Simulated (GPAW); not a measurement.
## H2W4S9: adsorb with PBE+D4

The system is H2W4S9, a slab with vacuum.

```
S W H
1.0
     6.31600    0.00000    0.00000
    -3.15800    5.46982    0.00000
     0.00000    0.00000   23.15676
S W H
9 4 2
Cartesian
  3.1580 1.8233 8.0000
  1.5790 4.5582 8.0000
  0.0000 1.8233 8.0000
  -1.5790 4.5582 8.0000
  3.1580 1.8233 11.1304
  1.5790 4.5582 11.1304
  0.0000 1.8233 11.1304
  -1.5790 4.5582 11.1304
  2.5556 2.7507 13.9236
  1.5790 0.9116 9.5840
  0.0000 3.6465 9.5840
  4.7370 0.9116 9.5840
  3.1580 3.6465 9.5840
  1.5790 2.7349 14.9368
  1.5790 2.7349 12.9104
```

The cell isn't the ideal one: H2S (upright) over a hollow site of the (0 0 1) slab of WS2, cut from the database cell, not relaxed.

```json
{"Program": "GPAW 26.7.0", "Task": "adsorb", "Functional": "PBE", "Dispersion": "D4", "Potentials or basis": "GPAW PAW data sets (gpaw-data 1.2.1)", "Cutoff": "450 eV", "Basis": "pw", "k mesh": "4 × 4 × 1", "Occupations": "fermi-dirac, width 0.05 eV", "Spin": "no spin polarisation", "Maxiter": "150", "Dipole layer": "yes", "Slab atoms": "12", "Molecule moment": "0"}
```

```yaml
Largest_force: 1.622 eV/Å
Band_gap_on_the_k_mesh: 2.17 eV, indirect (least direct gap 2.34 eV)
Interaction_energy_at_frozen_geometry: -0.01 eV
Dispersion_energy_per_atom: -0.298 eV
Dipole_across_the_slab: 0.02 e·Å
Ionisation_potential_of_the_upper_face: 5.63 eV
Electron_affinity_of_the_upper_face: 3.46 eV
Work_function_of_the_upper_face: 4.60 eV
Work_function_of_the_lower_face: 4.69 eV
```

Forces in eV/Å, atoms in the order of the input:
```
S    0.005 -0.004  0.068
S    0.000  0.003  0.080
S    0.002 -0.002  0.093
S    0.000  0.001  0.083
W    0.043  0.009 -0.602
W    0.009  0.034 -0.667
W   -0.052 -0.004 -0.701
W   -0.013 -0.002 -0.639
S    0.273 -0.178  0.035
S   -0.042  0.168  0.386
S   -0.048 -0.009  0.552
S    0.001 -0.002  0.589
S   -1.577 -0.113  0.363
H    0.737  0.114 -0.738
H    0.663 -0.015  1.099
```

Levels at points of the mesh, in eV from the valence-band top:
```csv
k point,band 53,band 54,band 55,band 56,band 57,band 58,band 59,band 60
"(0.00, 0.00, 0.00)",-0.95,-0.91,-0.33,0.00,2.93,2.93,2.95,2.96
"(0.00, 0.50, 0.00)",-0.86,-0.61,-0.60,-0.37,2.34,2.37,2.45,2.49
"(0.50, 0.00, 0.00)",-0.86,-0.61,-0.59,-0.40,2.30,2.36,2.48,2.49
"(0.50, 0.50, 0.00)",-0.86,-0.60,-0.60,-0.37,2.34,2.37,2.48,2.49
```

It took 12 min on 1 thread of Intel(R) Xeon(R) Platinum 8259CL CPU @ 2.50GHz (Skylake/Cascade Lake), with other jobs on the host, peak memory 1.2 GiB.

Caveat: the Fermi level lies in a gap; these data sets are soft for forces on short bonds; spin-orbit coupling is left out, which moves the levels of the heavy elements.
